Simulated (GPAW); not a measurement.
# HfS2 (P-3m1) in GPAW: a series of runs, part 2 of 2

GPAW 26.7.0. Earlier steps stand in the parts before.

## 3. Band structure, M06-L, spin-orbit coupling, no magnetisation

Contents of run.py:

```python
import numpy as np
from ase.dft.bandgap import bandgap
from ase.io import read, write
from ase.units import GPa
from gpaw import GPAW, PW
from gpaw.spinorbit import soc_eigenstates

atoms = read('HfS2.xyz')

calc = GPAW(mode=PW(600),
            xc='M06-L',
            kpts={'size': (6, 6, 3), 'gamma': True},
            occupations={'name': 'fermi-dirac', 'width': 0.05},
            nbands=24,
            convergence={'density': 1e-05, 'energy': 1e-05},
            maxiter=150,
            txt='gpaw.txt')
atoms.calc = calc
energy = atoms.get_potential_energy()
forces = atoms.get_forces()
stress = atoms.get_stress()
calc.write('gs.gpw')
write('result.traj', atoms)
print(f'Energy: {energy:.6f} eV')
print('Forces (eV/A):')
print(forces.round(4))
print('Stress (GPa):', (stress / GPa).round(3))
print('Fermi level:', round(calc.get_fermi_level(), 4), 'eV')
print(f'Gap: {bandgap(calc)[0]:.4f} eV, direct: {bandgap(calc, direct=True)[0]:.4f} eV')

path = atoms.cell.bandpath('GMKGALHA,LM,KH', npoints=80, eps=1e-4)
bs_calc = calc.fixed_density(kpts=path, symmetry='off', nbands=38,
                             convergence={'bands': 'CBM+6.0', 'eigenstates': 1e-6}, txt='bands.txt')
bs = bs_calc.band_structure()
bs.write('bs.json')
print(f'Gap on the path: {bandgap(bs_calc)[0]:.4f} eV')

soc = soc_eigenstates(bs_calc, theta=90, phi=45, ignore_xc_potential=True)
np.savetxt('soc_bands.dat', soc.eigenvalues(), fmt='%.4f')
mesh = soc_eigenstates('gs.gpw', theta=90, phi=45, ignore_xc_potential=True)
np.savetxt('soc_mesh.dat', mesh.eigenvalues(), fmt='%.4f')
print('Fermi level with spin-orbit coupling:', round(mesh.fermi_level, 4), 'eV')
```

Contents of HfS2.xyz:

```xyz
3
Lattice="3.6396641800 0.0000000000 0.0000000000 -1.8198320900 3.1520416411 0.0000000000 0.0000000000 0.0000000000 6.0555624700" Properties=species:S:1:pos:R:3 pbc="T T T"
Hf     0.0000000000      0.0000000000      0.0000000000
S     -0.0000000002      2.1013610942      1.4294031071
S      1.8198320902      1.0506805469      4.6261593629
```

Potentials or basis: GPAW PAW data sets (gpaw-data 1.2.1), pw.

Started as:

```
$ OMP_NUM_THREADS=1 python run.py
```

The run converged. Its results:

* Free energy: -34.9052 eV
* Pressure: 0.3 GPa
* Largest force: 0.238 eV/Å
* Band gap on the k mesh: 1.66 eV, indirect (least direct gap 2.39 eV)
* Band gap along the path: 1.60 eV, indirect (least direct gap 2.44 eV)

Forces in eV/Å, atoms in the order of the input:
```
Hf   0.000  0.000  0.000
S    0.000  0.000  0.238
S    0.000  0.000 -0.238
```

Stress tensor (GPa, compression positive):
```
0.14 0.00 0.00
0.00 0.14 0.00
0.00 0.00 0.62
```

Levels at the corners of the path, in eV from the valence-band top:
```
point  band 20  band 21  band 22  band 23  band 24  band 25  band 26  band 27  band 28  band 29
    Γ    -0.21    -0.04    -0.04     0.00     0.00     2.47     2.47     2.51     2.51     3.29
    M    -2.30    -1.75    -1.75    -1.23    -1.23     1.76     1.76     4.40     4.40     4.70
    K    -2.04    -1.98    -1.98    -1.58    -1.58     3.11     3.11     4.02     4.02     4.30
    Γ    -0.21    -0.04    -0.04     0.00     0.00     2.47     2.47     2.51     2.51     3.29
    A    -1.56    -0.24    -0.24    -0.09    -0.09     2.46     2.46     2.48     2.48     3.58
    L    -2.21    -1.15    -1.15    -0.84    -0.84     1.60     1.60     4.41     4.41     4.71
    H    -1.96    -1.73    -1.73    -1.72    -1.72     3.25     3.25     3.76     3.76     4.01
    A    -1.56    -0.24    -0.24    -0.09    -0.09     2.46     2.46     2.48     2.48     3.58
    L    -2.21    -1.15    -1.15    -0.84    -0.84     1.60     1.60     4.41     4.41     4.71
    M    -2.30    -1.75    -1.75    -1.23    -1.23     1.76     1.76     4.40     4.40     4.70
    K    -2.04    -1.98    -1.98    -1.58    -1.58     3.11     3.11     4.02     4.02     4.30
    H    -1.96    -1.73    -1.73    -1.72    -1.72     3.25     3.25     3.76     3.76     4.01
```

Caveat: spin-orbit coupling was added after a scalar SCF, so levels and gaps hold it while energy, forces, pressure and moments don't; this program's spin-orbit splittings come out too wide for heavy elements; the PAW data sets were made with another functional, which shifts forces and pressure a little.

## 4. Band structure, LDA

Contents of run.py:

```python
from ase.dft.bandgap import bandgap
from ase.io import read, write
from ase.units import GPa
from gpaw import GPAW, PW

atoms = read('POSCAR')

calc = GPAW(mode=PW(600),
            xc='LDA',
            kpts={'size': (6, 6, 3), 'gamma': True},
            occupations={'name': 'fermi-dirac', 'width': 0.05},
            setups={'S': 'v3'},
            nbands=-12,
            convergence={'density': 1e-05, 'energy': 1e-05},
            maxiter=150,
            txt='gpaw.txt')
atoms.calc = calc
energy = atoms.get_potential_energy()
forces = atoms.get_forces()
stress = atoms.get_stress()
calc.write('gs.gpw')
write('result.traj', atoms)
print(f'Energy: {energy:.6f} eV')
print('Forces (eV/A):')
print(forces.round(4))
print('Stress (GPa):', (stress / GPa).round(3))
print('Fermi level:', round(calc.get_fermi_level(), 4), 'eV')
print(f'Gap: {bandgap(calc)[0]:.4f} eV, direct: {bandgap(calc, direct=True)[0]:.4f} eV')

path = atoms.cell.bandpath('GMKGALHA,LM,KH', npoints=100, eps=1e-4)
bs_calc = calc.fixed_density(kpts=path, symmetry='off', nbands=-24,
                             convergence={'bands': 'CBM+6.0', 'eigenstates': 1e-6}, txt='bands.txt')
bs = bs_calc.band_structure()
bs.write('bs.json')
print(f'Gap on the path: {bandgap(bs_calc)[0]:.4f} eV')
```

Contents of POSCAR:

```
HfS2
1.0
    3.6396641800      0.0000000000      0.0000000000
   -1.8198320900      3.1520416411      0.0000000000
    0.0000000000      0.0000000000      6.0555624700
Hf S
1 2
Direct
    0.0000000000      0.0000000000      0.0000000000
    0.3333333333      0.6666666667      0.2360479500
    0.6666666667      0.3333333333      0.7639520500
```

Potentials or basis: the program's PAW data sets (release 1.2.1) made for this functional, newer versions, pw.

Started as:

```
$ OMP_NUM_THREADS=1 python run.py
```

Results (log left out):

```
Free energy             : -22.3421 eV
Pressure                : -3.8 GPa
Largest force           : 0.218 eV/Å
Band gap on the k mesh  : 1.11 eV, indirect (least direct gap 1.81 eV)
Band gap along the path : 1.03 eV, indirect (least direct gap 1.82 eV)
```

Forces on the atoms (eV/Å):
```
Hf   0.000  0.000  0.000
S    0.000  0.000 -0.218
S    0.000  0.000  0.218
```

Stress tensor (GPa, compression positive):
```
-4.33  0.00  0.00
 0.00 -4.33  0.00
 0.00  0.00 -2.81
```

Levels at the corners of the path, in eV from the valence-band top:
```csv
point,band 10,band 11,band 12,band 13,band 14,band 15
Γ,-0.07,-0.03,-0.03,1.85,1.85,2.52
M,-2.43,-1.78,-1.24,1.18,3.86,3.87
K,-2.05,-2.05,-1.64,2.43,3.59,3.59
Γ,-0.07,-0.03,-0.03,1.85,1.85,2.52
A,-1.69,-0.12,-0.12,1.82,1.82,2.78
L,-2.31,-1.06,-0.90,1.03,3.85,3.91
H,-2.06,-1.77,-1.77,2.59,3.28,3.28
A,-1.69,-0.12,-0.12,1.82,1.82,2.78
L,-2.31,-1.06,-0.90,1.03,3.85,3.91
M,-2.43,-1.78,-1.24,1.18,3.86,3.87
K,-2.05,-2.05,-1.64,2.43,3.59,3.59
H,-2.06,-1.77,-1.77,2.59,3.28,3.28
```

Caveat: spin-orbit coupling is left out, which moves the levels of the heavy elements; the mesh misses the band edges, which the band path finds closer together.

## 5. The runs side by side

| level | potentials or basis | spin | cutoff (eV) | band points | spin axis theta (degrees) | spin axis phi (degrees) | data set | grid spacing | gap on the mesh (eV) | pressure (GPa) | largest force (eV/Å) |
| --- | --- | --- | --- | --- | --- | --- | --- | --- | --- | --- | --- |
| PBE | GPAW PAW data sets (gpaw-data 1.2.1), fd | off | - | 80 | - | - | - | 0.2 Å | 1.28 | - | 0.14 |
| M06-L | GPAW PAW data sets (gpaw-data 1.2.1), pw | SOC, no magnetisation | 600 | 80 | 90 | 45 | - | - | 1.66 | 0.3 | 0.24 |
| LDA | the program's PAW data sets (release 1.2.1) made for this functional, newer versions, pw | off | 600 | 100 | - | - | S v3 | - | 1.11 | -3.8 | 0.22 |

Alike in all rows: task band structure; cell as given; k mesh 6 × 6 × 3; smearing fermi-dirac 0.05 eV.

Caveats: spin-orbit coupling is left out, which moves the levels of the heavy elements (some runs); the mesh misses the band edges, which the band path finds closer together (some runs); the real-space grid adds noise to forces (some runs); this functional lacks dispersion, which binds the layers, so the pressure and a relaxed spacing across them are unreliable (some runs); spin-orbit coupling was added after a scalar SCF, so levels and gaps hold it while energy, forces, pressure and moments don't (some runs); this program's spin-orbit splittings come out too wide for heavy elements (some runs); the PAW data sets were made with another functional, which shifts forces and pressure a little (some runs).

Absolute energies hang on the potentials; compare differences alone.

## 6. Comparison with measurements

Step 2. Measured gap of HfS2: 1.96 eV (indirect; quoted in “Stress-Tuned Optical Transitions in Layered 1T-MX2 (M= Hf, Zr, Sn; X= S, Se) Crystals”, 2022, arxiv:2210.12074). This calculation gives 1.18 eV (-0.78 eV). Spin-orbit coupling on Hf is left out. The value is that of PBE, without temperature or zero-point motion. Semilocal functionals fall short of measured gaps as a rule. The cell is a database's relaxed one, not the measured one, which moves gaps too.

Step 3. A measured gap of HfS2 is 1.96 eV (indirect; quoted in “Stress-Tuned Optical Transitions in Layered 1T-MX2 (M=Hf, Zr, Sn; X=S, Se) Crystals”, 2022, pmc:9565717); the calculated 1.60 eV misses it by -0.36 eV. The value is that of M06-L, without temperature or zero-point motion. The cell is a database's relaxed one, not the measured one, which moves gaps too.

Step 4. A measured gap of HfS2 is 1.96 eV (indirect; quoted in “Stress-Tuned Optical Transitions in Layered 1T-MX2 (M= Hf, Zr, Sn; X= S, Se) Crystals”, 2022, arxiv:2210.12074); the calculated 1.03 eV misses it by -0.93 eV. Spin-orbit coupling on Hf is left out. The value is that of LDA, without temperature or zero-point motion. Semilocal functionals fall short of measured gaps as a rule. The cell is a database's relaxed one, not the measured one, which moves gaps too.
